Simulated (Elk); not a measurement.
TePb: equation of state with LDA

Crystal: TePb.

```
Pb Te
1.0
     0.00000    3.23100    3.23100
     3.23100    0.00000    3.23100
     3.23100    3.23100    0.00000
Pb Te
1 1
Direct
  0.00000 0.00000 0.00000
  0.50000 0.50000 0.50000
```

```json
{
  "Program": "Elk 11.2.3 (patched build)",
  "Task": "equation of state",
  "Functional": "LDA",
  "Potentials or basis": "APW+lo converged",
  "rgkmax": "10",
  "k mesh": "7 × 7 × 7",
  "Occupations": "fermi-dirac, width 0.05 eV",
  "Spin": "no spin polarisation",
  "Muffin-tin radii": "Pb 2.8, Te 2.6 bohr",
  "gmaxvr": "20",
  "lmaxapw": "10",
  "lmaxo": "8",
  "nrmtscf": "1.5",
  "nxlo": "2",
  "lorbcnd": "yes",
  "nempty": "8",
  "epspot": "1e-06",
  "epsengy": "1e-05",
  "maxscl": "120",
  "tforce": "yes"
}
```

| Property | Result |
| --- | --- |
| Equilibrium volume | 32.48 Å³/atom |
| Bulk modulus | 48 GPa |
| Pressure derivative of the bulk modulus | 4.2 |

Energy against volume, from the lowest point:
```tsv
volume (Å³/atom)	energy (meV/atom)
31.706	2.80
32.380	0.00
33.055	1.39
33.730	6.74
34.404	15.50
35.079	27.29
35.753	41.94
```

All runs of the series together: 2.2 min on 4 threads of Arm Neoverse V2, with other jobs on the host.

Caveat: this odd mesh misses L, where the gap lies, so gap, dielectric constants and Born charges aren't listed. Spin-orbit coupling is left out, which matters for the levels of Pb, Te.
